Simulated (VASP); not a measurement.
A run of VASP 6.6.1 is set up as follows.

Contents of POSCAR:

```
Zr
1.0
   -1.8100000000      1.8100000000      1.8100000000
    1.8100000000     -1.8100000000      1.8100000000
    1.8100000000      1.8100000000     -1.8100000000
Zr
1
Direct
    0.0000000000      0.0000000000      0.0000000000
```

INCAR.step1

```
ALGO = Normal
EDIFF = 1E-5
ENCUT = 520
GGA = PE
ISIF = 2
ISMEAR = -1
LASPH = T
LCHARG = F
LMAXMIX = 4
LREAL = F
LWAVE = T
NELM = 60
PREC = Accurate
SIGMA = 0.05
```

Contents of INCAR.step2:

```
ALGO = Normal
EDIFF = 1E-6
ENCUT = 520
ISIF = 2
ISMEAR = -1
ISTART = 1
LASPH = T
LCHARG = F
LMAXMIX = 4
LREAL = F
LWAVE = F
METAGGA = MBJ
NELM = 60
PREC = Accurate
SIGMA = 0.05
```

The input KPOINTS:

```
k-points
0
Gamma
  10 10 10
```

The input KPOINTS_OPT:

```
path GHNGPH,PN
20
line-mode
reciprocal
 0.0000000000  0.0000000000  0.0000000000  G
 0.5000000000 -0.5000000000  0.5000000000  H

 0.5000000000 -0.5000000000  0.5000000000  H
 0.0000000000  0.0000000000  0.5000000000  N

 0.0000000000  0.0000000000  0.5000000000  N
 0.0000000000  0.0000000000  0.0000000000  G

 0.0000000000  0.0000000000  0.0000000000  G
 0.2500000000  0.2500000000  0.2500000000  P

 0.2500000000  0.2500000000  0.2500000000  P
 0.5000000000 -0.5000000000  0.5000000000  H

 0.2500000000  0.2500000000  0.2500000000  P
 0.0000000000  0.0000000000  0.5000000000  N
```

Potentials or basis: VASP PAW PBE potentials, release 64 (Zr_sv).

Launch:

```console
$ cat potpaw_PBE.64/Zr_sv/POTCAR > POTCAR
$ cp INCAR.step1 INCAR
$ mpirun -np 1 vasp_std > vasp.out
$ cp INCAR.step2 INCAR
$ mpirun -np 1 vasp_std > vasp.out
```

Problem. What does it give for the band gap along the path?

Solution. None (metal or under the smearing width).

Levels at the corners of the path, in eV from the Fermi level:
```
point  band 3  band 4  band 5  band 6  band 7  band 8  band 9  band 10
    Γ  -26.40  -26.40   -5.08    0.97    0.97    0.97    3.26     3.26
    H  -27.01  -27.01   -2.52   -2.52    5.17    5.17    5.17     7.59
    H  -27.01  -27.01   -2.52   -2.52    5.17    5.17    5.17     7.59
    N  -26.68  -26.41   -2.68   -0.71    1.74    3.27    3.86     5.79
    N  -26.68  -26.41   -2.68   -0.71    1.74    3.27    3.86     5.79
    Γ  -26.40  -26.40   -5.08    0.97    0.97    0.97    3.26     3.26
    Γ  -26.40  -26.40   -5.08    0.97    0.97    0.97    3.26     3.26
    P  -26.84  -26.84   -0.52   -0.52   -0.52    3.97    3.97     7.56
    P  -26.84  -26.84   -0.52   -0.52   -0.52    3.97    3.97     7.56
    H  -27.01  -27.01   -2.52   -2.52    5.17    5.17    5.17     7.59
    P  -26.84  -26.84   -0.52   -0.52   -0.52    3.97    3.97     7.56
    N  -26.68  -26.41   -2.68   -0.71    1.74    3.27    3.86     5.79
```

Run time: the TB-mBJ band structure behind this needed 15 s on one MPI rank of Intel Xeon 6975P-C (Granite Rapids). The host was shared, so the time is rough.
